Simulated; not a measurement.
**NiO2: optical spectrum with r2SCAN+D3(BJ)**

Crystal: NiO2.

```xyz
3
Lattice="2.7988 0.0000 0.0000 -1.3994 2.4238 0.0000 0.0000 0.0000 4.6183" Properties=species:S:1:pos:R:3 pbc="T T T"
Ni   -0.0531   -0.0364    2.3328
O     0.0293    1.5678    1.4072
O     1.3898    0.7360    3.3651
```

The cell comes from a database or a generator and needn't be the stable form of this composition.

The cell isn't the ideal one: atoms moved at random, drawn with an rms of 0.1 Å.

- Program: an electronic-structure code
- Task: optical spectrum
- Functional: r2SCAN
- Dispersion: D3(BJ)
- Potentials or basis: all-electron LAPW, scalar-relativistic
- Cutoff: 476 eV (chosen from the basis error)
- Basis error allowed: 0.002 eV/atom
- k mesh: 11 × 11 × 6
- Occupations: gaussian, width 0.05 eV
- Spin: collinear spin, ferromagnetic start
- Starting moments: [1.0, 0.0, 0.0] μB
- Optics k mesh: 13 × 13 × 7
- Broadening: 0.15 eV

```json
{"Band gap on the k mesh": "1.26 eV, indirect (least direct gap 1.49 eV)", "Net moment": "0.00 μB per cell", "Absolute moment": "0.00 μB per cell"}
```

Levels at points of the mesh, in eV from the valence-band top:
Spin up:
```
            k point  band 13  band 14  band 15  band 16  band 17  band 18  band 19  band 20  band 21  band 22
 (0.00, 0.00, 0.00)    -2.30    -0.83    -0.68    -0.54    -0.35     2.46     2.64     8.50    12.13    16.09
(0.00, 0.00, -0.50)    -2.31    -1.83    -0.76    -0.67    -0.20     2.50     2.68    10.57    10.97    15.53
```
Spin down:
```
            k point  band 13  band 14  band 15  band 16  band 17  band 18  band 19  band 20  band 21  band 22
 (0.00, 0.00, 0.00)    -2.30    -0.83    -0.68    -0.54    -0.35     2.46     2.64     8.50    12.13    16.09
(0.00, 0.00, -0.50)    -2.31    -1.83    -0.76    -0.67    -0.20     2.50     2.68    10.57    10.97    15.53
```

Dielectric function (mean over the directions given):
```tsv
energy (eV)	real part	imaginary part
0.30	11.98	0.00
0.80	12.90	0.00
1.30	15.79	0.08
1.80	21.58	6.66
2.30	17.59	19.13
2.80	2.36	18.04
3.30	-3.50	14.52
3.80	-1.89	6.71
4.30	-1.07	6.41
4.80	0.09	3.35
5.40	-3.25	7.89
5.90	-1.46	2.49
6.40	-1.16	2.64
6.90	-0.75	2.68
7.40	-2.05	2.19
7.90	-1.41	0.79
8.40	-0.40	0.09
8.90	0.44	0.05
9.40	0.86	0.32
10.00	1.03	0.47
```

Wall time 7.3 min on 4 threads of Intel(R) Xeon(R) 6975P-C (Granite Rapids), with other jobs on the host, peak memory 3.1 GiB.

Caveat: local fields are left out; spectra need much finer meshes, so this one isn't converged; independent-particle spectra lack excitons; an odd mesh through Γ misses points on the zone boundary, where band edges often lie; the dispersion damping was fitted for another functional or another form of the correction; the starting moments weren't kept.
